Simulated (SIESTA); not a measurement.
The system is Ta2O5.

```xyz
7
Lattice="3.4008 0.0000 0.0000 -0.0081 3.8602 0.0000 -0.6999 -0.1083 8.1817" Properties=species:S:1:pos:R:3 pbc="T T T"
Ta    1.3540    3.7874    4.4039
Ta    2.3994   -0.0731    8.0193
O     1.4317   -0.0825    6.3326
O     3.0336    3.7603    3.5191
O     1.5357    0.0221    0.8299
O     1.2914    1.8456    4.4828
O     2.6993    1.8519    7.8392
```

The cell comes from a database or a generator and needn't be the stable form of this composition.

Base run:

- Program: SIESTA 5.4.2
- Functional: PBEsol
- Potentials or basis: PseudoDojo 0.4 standard (PBEsol files)
- Basis: DZP (energy shift 0.003 Ry; two zetas on semicore shells)
- Grid cutoff: 800 Ry
- Energy shift: 0.003 Ry
- k mesh: 8 × 7 × 4
- Occupations: fermi-dirac, width 0.05 eV
- Spin: no spin polarisation

Its results: band gap on the k mesh 2.28 eV, indirect (least direct gap 2.62 eV); pressure -2.4 GPa; largest force 0.426 eV/Å.

**Question.** The run is repeated on the same cell with these changes: functional from PBEsol to LDA; potentials or basis from PseudoDojo 0.4 standard (PBEsol files) to PseudoDojo 0.4 standard (LDA files). What comes out?

**Answer.** Band gap on the k mesh 2.24 eV, indirect (least direct gap 2.57 eV); pressure -7.0 GPa; largest force 0.433 eV/Å.

Caveats: short orbitals over semicore shells can move pressures by several GPa; spin-orbit coupling is left out, which moves the levels of the heavy elements; the basis of atomic orbitals isn't converged, which shifts pressures, moduli and gaps.

Wall time of the runs with 7 atoms in the input: LDA band structure, 5.2 min; PBEsol band structure, 5.3 min. They ran on one thread of Intel Xeon at 2.5 GHz (Skylake/Cascade Lake). Launch command of the longer: `siesta Ta2O5.fdf > Ta2O5.out 2>&1`. The times give a sense of scale, and aren't a controlled comparison. The hosts were shared with other jobs.
